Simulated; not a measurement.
Crystal: CaGe2Pd2.

```
Pd Ge Ca
1.0
    -2.15458    2.15458    5.05605
     2.15458   -2.15458    5.05605
     2.15458    2.15458   -5.05605
Pd Ge Ca
2 2 1
Direct
  0.25000 0.75000 0.50000
  0.75000 0.25000 0.50000
  0.62379 0.62379 0.00000
  0.37621 0.37621 0.00000
  0.00000 0.00000 0.00000
```

The cell is a database's computed one.

```yaml
Program: an electronic-structure code
Task: relaxation of cell and atoms
Functional: BLYP
Dispersion: D4
Potentials_or_basis: built-in PAW
Cutoff: "420 eV (not typed: the program's choice for these potentials)"
k_mesh: 9 × 9 × 9
Occupations: fermi-dirac, width 0.05 eV
Spin: no spin polarisation
```

At the start: volume 18.78 Å³/atom.

Problem. How do energy, volume and symmetry change on relaxing?

Solution. It ends after 5 steps and the volume is 19.23 Å³/atom (+2.4 %); space group I4/mmm (No. 139, to 0.05 Å).

Step by step:
| step | energy change (eV) | largest force (eV/Å) | volume (Å³) |
| --- | --- | --- | --- |
| 1 | 0.0000 | 0.2766 | 93.89 |
| 2 | -0.0195 | 0.0001 | 96.42 |
| 3 | -0.0198 | 0.0018 | 96.22 |
| 4 | -0.0199 | 0.0022 | 96.17 |
| 5 | -0.0204 | 0.0022 | 96.17 |

Final structure:
```cif
data_structure
_symmetry_space_group_name_H-M 'P 1'
_symmetry_Int_Tables_number 1
_cell_length_a 5.9253
_cell_length_b 5.9253
_cell_length_c 5.9253
_cell_angle_alpha 136.830
_cell_angle_beta 136.830
_cell_angle_gamma 62.700
_cell_volume 96.17
loop_
_atom_site_label
_atom_site_type_symbol
_atom_site_fract_x
_atom_site_fract_y
_atom_site_fract_z
_atom_site_occupancy
Pd1 Pd 0.25000 0.75000 0.50000 1
Pd2 Pd 0.75000 0.25000 0.50000 1
Ge1 Ge 0.62344 0.62344 0.00000 1
Ge2 Ge 0.37656 0.37656 0.00000 1
Ca1 Ca 0.00000 0.00000 0.00000 1
```

Caveat: the plane-wave basis is chosen anew once the cell has moved, so the energies of steps on either side of that aren't comparable; the PAW data sets come from PBE, with cores solved anew for the run's functional, which leaves a small shift of forces and pressure.

Time and hardware: the BLYP+D4 cell relaxation behind this (5 atoms in its input) took 15 s (wall time) on 2 threads of AMD EPYC 9R45 (Zen 5), with a peak memory of 0.64 GiB. Command: `dft run input.yaml --threads 2 --pin off --max-ram 5632MiB --backend cpu --events-out ev --progress --plain --runs-dir out`. The host was shared, so the time is rough. The program was a development build.
